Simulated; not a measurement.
Crystal: EuAl2Ge2.

```xyz
5
Lattice="4.2140 0.0000 0.0000 -2.1070 3.6494 0.0000 0.0000 0.0000 7.3200" Properties=species:S:1:pos:R:3 pbc="T T T"
Eu    0.0000    0.0000    0.0000
Ge    2.1070    1.2165    5.3553
Ge    0.0000    2.4330    1.9647
Al    2.1070    1.2165    2.6476
Al    0.0000    2.4330    4.6724
```

```yaml
Program: an electronic-structure code
Task: relaxation of cell and atoms
Functional: PBE
Potentials_or_basis: built-in PAW
Cutoff: "420 eV (not typed: the program's choice for these potentials)"
k_mesh: 7 × 7 × 4
Occupations: fermi-dirac, width 0.05 eV
Spin: collinear spin, ferromagnetic start
Starting_moments: "[7.0, 0.0, 0.0, 0.0, 0.0] μB"
```

At the start: volume 22.51 Å³/atom.

How do energy, volume and symmetry change on relaxing?

It ends after 5 steps and the volume is 22.36 Å³/atom (-0.7 %); space group P-3m1 (No. 164, to 0.05 Å); moment 6.83 μB per cell.

Step by step:
```csv
step,energy change (eV),largest force (eV/Å),volume (Å³)
1,0.0000,0.3407,112.57
2,-0.0524,0.0666,110.90
3,-0.0558,0.0191,111.99
4,-0.0561,0.0055,111.79
5,-0.0559,0.0054,111.79
```

Final structure:
```
Eu Ge Al
1.0
     4.26244    0.00000    0.00000
    -2.13122    3.69138    0.00000
     0.00000    0.00000    7.10500
Eu Ge Al
1 2 2
Direct
  0.00000 0.00000 0.00000
  0.66667 0.33333 0.73700
  0.33333 0.66667 0.26300
  0.66667 0.33333 0.36791
  0.33333 0.66667 0.63209
```

Caveat: the plane-wave basis is chosen anew once the cell has moved, so the energies of steps on either side of that aren't comparable; without U or exact exchange the f levels are misplaced, which can close gaps and shift moments and volumes.

The PBE cell relaxation behind this (5 atoms in its input) took 22 s of wall time on 2 threads of Intel Xeon 6975P-C (Granite Rapids), with a peak memory of 0.57 GiB. Launch command: `dft run input.yaml --threads 2 --pin off --max-ram 5632MiB --backend cpu --events-out ev --progress --plain --runs-dir out`. The host was shared with other jobs. The program was a development build.
